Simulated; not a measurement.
HgBr (started from an entry of an open crystallographic database) was relaxed with 3 functionals, cell and atoms free, the symmetry of the start kept (meshes: PBE-D3(BJ) 8×8×8, r2SCAN+rVV10 8×8×8, PBE-D4 8×8×8). Calculated for a static, non-magnetic cell.

The r2SCAN+rVV10 result:
```yaml
crystal:
  lattice:
    - [-2.30287, 2.30287, 5.63045]
    - [2.30287, -2.30287, 5.63045]
    - [2.30287, 2.30287, -5.63045]
  atoms:
    - { symbol: Hg, position: [0.11446, 0.11446, 0.00000] }
    - { symbol: Hg, position: [0.88554, 0.88554, 0.00000] }
    - { symbol: Br, position: [0.34400, 0.34400, 0.00000] }
    - { symbol: Br, position: [0.65600, 0.65600, 0.00000] }
```

It is tetragonal, I4/mmm (No. 139); a = 4.606 Å, c = 11.261 Å in the conventional setting, 29.86 Å³ an atom. Hg is surrounded by 1 Hg at 2.58 Å and 1 Br at 2.58 Å; Br is surrounded by 1 Hg at 2.58 Å.

**Question.** How does the cell change with PBE-D4?

**Answer.** a = 4.650 Å, c = 11.282 Å; the volume differs by +2.1 % from r2SCAN+rVV10's. Hg is surrounded by 1 Br at 2.60 Å and 1 Hg at 2.60 Å; Br is surrounded by 1 Hg at 2.60 Å.

**Question.** What lattice does PBE-D3(BJ) give?

**Answer.** a = 4.650 Å, c = 11.282 Å; the volume differs by +2.1 % from r2SCAN+rVV10's. Hg has 1 Br at 2.60 Å and 1 Hg at 2.60 Å; Br has 1 Hg at 2.60 Å.

Wall time of the runs with 4 atoms in the input: PBE band structure, 9 s; PBE-D4 relaxation, 15 s; PBE-D3(BJ) relaxation, 31 s; r2SCAN+rVV10 relaxation, 1.8 min. They ran on 4 threads of Arm Neoverse N1. The times give a sense of scale, and aren't a controlled comparison. The hosts were shared, so the times are rough. The program was a development build.
